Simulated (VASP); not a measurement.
Write an ASE script for VASP 6.6.1 that does the following.

```
Task                   : single point
Functional             : PBE
Potentials or basis    : VASP PAW PBE potentials, release 64 (Y_sv, As)
Cutoff                 : 520 eV
k mesh                 : 8 × 8 × 8
Occupations            : gaussian, width 0.1 eV
Spin                   : no spin polarisation
Further INCAR settings : ALGO = Fast; EDIFF = 1.00e-06
```

The structure of YAs lies in YAs.cif:

```cif
data_YAs
_cell_length_a 5.81000000
_cell_length_b 5.81000000
_cell_length_c 5.81000000
_cell_angle_alpha 90.00000000
_cell_angle_beta 90.00000000
_cell_angle_gamma 90.00000000
_space_group_name_H-M_alt 'Fm-3m'
_space_group_name_Hall '-F 4 2 3'
_space_group_IT_number 225
loop_
_space_group_symop_operation_xyz
'x,y,z'
'-x,-y,-z'
'-y,x,z'
'y,-x,-z'
'-x,-y,z'
'x,y,-z'
'y,-x,z'
'-y,x,-z'
'x,-y,-z'
'-x,y,z'
'-y,-x,-z'
'y,x,z'
'-x,y,-z'
'x,-y,z'
'y,x,-z'
'-y,-x,z'
'z,x,y'
'-z,-x,-y'
'z,-y,x'
'-z,y,-x'
'z,-x,-y'
'-z,x,y'
'z,y,-x'
'-z,-y,x'
'-z,x,-y'
'z,-x,y'
'-z,-y,-x'
'z,y,x'
'-z,-x,y'
'z,x,-y'
'-z,y,x'
'z,-y,-x'
'y,z,x'
'-y,-z,-x'
'x,z,-y'
'-x,-z,y'
'-y,z,-x'
'y,-z,x'
'-x,z,y'
'x,-z,-y'
'-y,-z,x'
'y,z,-x'
'-x,-z,-y'
'x,z,y'
'y,-z,-x'
'-y,z,x'
'x,-z,y'
'-x,z,-y'
'x,y+1/2,z+1/2'
'-x,-y+1/2,-z+1/2'
'-y,x+1/2,z+1/2'
'y,-x+1/2,-z+1/2'
'-x,-y+1/2,z+1/2'
'x,y+1/2,-z+1/2'
'y,-x+1/2,z+1/2'
'-y,x+1/2,-z+1/2'
'x,-y+1/2,-z+1/2'
'-x,y+1/2,z+1/2'
'-y,-x+1/2,-z+1/2'
'y,x+1/2,z+1/2'
'-x,y+1/2,-z+1/2'
'x,-y+1/2,z+1/2'
'y,x+1/2,-z+1/2'
'-y,-x+1/2,z+1/2'
'z,x+1/2,y+1/2'
'-z,-x+1/2,-y+1/2'
'z,-y+1/2,x+1/2'
'-z,y+1/2,-x+1/2'
'z,-x+1/2,-y+1/2'
'-z,x+1/2,y+1/2'
'z,y+1/2,-x+1/2'
'-z,-y+1/2,x+1/2'
'-z,x+1/2,-y+1/2'
'z,-x+1/2,y+1/2'
'-z,-y+1/2,-x+1/2'
'z,y+1/2,x+1/2'
'-z,-x+1/2,y+1/2'
'z,x+1/2,-y+1/2'
'-z,y+1/2,x+1/2'
'z,-y+1/2,-x+1/2'
'y,z+1/2,x+1/2'
'-y,-z+1/2,-x+1/2'
'x,z+1/2,-y+1/2'
'-x,-z+1/2,y+1/2'
'-y,z+1/2,-x+1/2'
'y,-z+1/2,x+1/2'
'-x,z+1/2,y+1/2'
'x,-z+1/2,-y+1/2'
'-y,-z+1/2,x+1/2'
'y,z+1/2,-x+1/2'
'-x,-z+1/2,-y+1/2'
'x,z+1/2,y+1/2'
'y,-z+1/2,-x+1/2'
'-y,z+1/2,x+1/2'
'x,-z+1/2,y+1/2'
'-x,z+1/2,-y+1/2'
'x+1/2,y,z+1/2'
'-x+1/2,-y,-z+1/2'
'-y+1/2,x,z+1/2'
'y+1/2,-x,-z+1/2'
'-x+1/2,-y,z+1/2'
'x+1/2,y,-z+1/2'
'y+1/2,-x,z+1/2'
'-y+1/2,x,-z+1/2'
'x+1/2,-y,-z+1/2'
'-x+1/2,y,z+1/2'
'-y+1/2,-x,-z+1/2'
'y+1/2,x,z+1/2'
'-x+1/2,y,-z+1/2'
'x+1/2,-y,z+1/2'
'y+1/2,x,-z+1/2'
'-y+1/2,-x,z+1/2'
'z+1/2,x,y+1/2'
'-z+1/2,-x,-y+1/2'
'z+1/2,-y,x+1/2'
'-z+1/2,y,-x+1/2'
'z+1/2,-x,-y+1/2'
'-z+1/2,x,y+1/2'
'z+1/2,y,-x+1/2'
'-z+1/2,-y,x+1/2'
'-z+1/2,x,-y+1/2'
'z+1/2,-x,y+1/2'
'-z+1/2,-y,-x+1/2'
'z+1/2,y,x+1/2'
'-z+1/2,-x,y+1/2'
'z+1/2,x,-y+1/2'
'-z+1/2,y,x+1/2'
'z+1/2,-y,-x+1/2'
'y+1/2,z,x+1/2'
'-y+1/2,-z,-x+1/2'
'x+1/2,z,-y+1/2'
'-x+1/2,-z,y+1/2'
'-y+1/2,z,-x+1/2'
'y+1/2,-z,x+1/2'
'-x+1/2,z,y+1/2'
'x+1/2,-z,-y+1/2'
'-y+1/2,-z,x+1/2'
'y+1/2,z,-x+1/2'
'-x+1/2,-z,-y+1/2'
'x+1/2,z,y+1/2'
'y+1/2,-z,-x+1/2'
'-y+1/2,z,x+1/2'
'x+1/2,-z,y+1/2'
'-x+1/2,z,-y+1/2'
'x+1/2,y+1/2,z'
'-x+1/2,-y+1/2,-z'
'-y+1/2,x+1/2,z'
'y+1/2,-x+1/2,-z'
'-x+1/2,-y+1/2,z'
'x+1/2,y+1/2,-z'
'y+1/2,-x+1/2,z'
'-y+1/2,x+1/2,-z'
'x+1/2,-y+1/2,-z'
'-x+1/2,y+1/2,z'
'-y+1/2,-x+1/2,-z'
'y+1/2,x+1/2,z'
'-x+1/2,y+1/2,-z'
'x+1/2,-y+1/2,z'
'y+1/2,x+1/2,-z'
'-y+1/2,-x+1/2,z'
'z+1/2,x+1/2,y'
'-z+1/2,-x+1/2,-y'
'z+1/2,-y+1/2,x'
'-z+1/2,y+1/2,-x'
'z+1/2,-x+1/2,-y'
'-z+1/2,x+1/2,y'
'z+1/2,y+1/2,-x'
'-z+1/2,-y+1/2,x'
'-z+1/2,x+1/2,-y'
'z+1/2,-x+1/2,y'
'-z+1/2,-y+1/2,-x'
'z+1/2,y+1/2,x'
'-z+1/2,-x+1/2,y'
'z+1/2,x+1/2,-y'
'-z+1/2,y+1/2,x'
'z+1/2,-y+1/2,-x'
'y+1/2,z+1/2,x'
'-y+1/2,-z+1/2,-x'
'x+1/2,z+1/2,-y'
'-x+1/2,-z+1/2,y'
'-y+1/2,z+1/2,-x'
'y+1/2,-z+1/2,x'
'-x+1/2,z+1/2,y'
'x+1/2,-z+1/2,-y'
'-y+1/2,-z+1/2,x'
'y+1/2,z+1/2,-x'
'-x+1/2,-z+1/2,-y'
'x+1/2,z+1/2,y'
'y+1/2,-z+1/2,-x'
'-y+1/2,z+1/2,x'
'x+1/2,-z+1/2,y'
'-x+1/2,z+1/2,-y'
loop_
_atom_site_label
_atom_site_type_symbol
_atom_site_symmetry_multiplicity
_atom_site_Wyckoff_symbol
_atom_site_fract_x
_atom_site_fract_y
_atom_site_fract_z
_atom_site_occupancy
Y1 Y 4 b 0.5000000000 0.0000000000 0.0000000000 1
As1 As 4 a 0.0000000000 0.0000000000 0.0000000000 1
```

One way to write it, as run:

run.py

```python
from ase.calculators.vasp import Vasp
from ase.dft.bandgap import bandgap
from ase.io import read

atoms = read('YAs.cif', primitive_cell=True, subtrans_included=False)
calc = Vasp(
    directory='calc',
    xc='pbe',
    pp='PBE',
    setups='materialsproject',
    prec='Accurate',
    encut=520,
    ediff=1e-06,
    ismear=0,
    sigma=0.1,
    lreal=False,
    lasph=True,
    nelm=60,
    algo='Fast',
    isif=2,
    lwave=False,
    lcharg=True,
    lelf=True,
    lvhar=True,
    kpts=[8, 8, 8],
    gamma=True,
)
atoms.calc = calc

print('energy (eV):', atoms.get_potential_energy())
print('free energy (eV):', atoms.get_potential_energy(force_consistent=True))
print('forces (eV/A):')
print(atoms.get_forces())
print('stress (eV/A^3, Voigt):', atoms.get_stress())
print('Fermi level (eV):', calc.get_fermi_level())
gap, top, bottom = bandgap(calc)
print('band gap (eV):', gap, 'from (spin, k, band)', top, 'to', bottom)
```

Potentials or basis: VASP PAW PBE potentials, release 64 (Y_sv, As).

Launch:

```sh
$ python run.py
```

It gave:

```json
{
 "Pressure": "0.6 GPa",
 "Band gap on the k mesh": "none (metal or under the smearing width)"
}
```

Run time: 25 s on 1 thread of Intel(R) Xeon(R) Platinum 8559C (Emerald Rapids), on a shared host, peak memory 0.19 GiB.
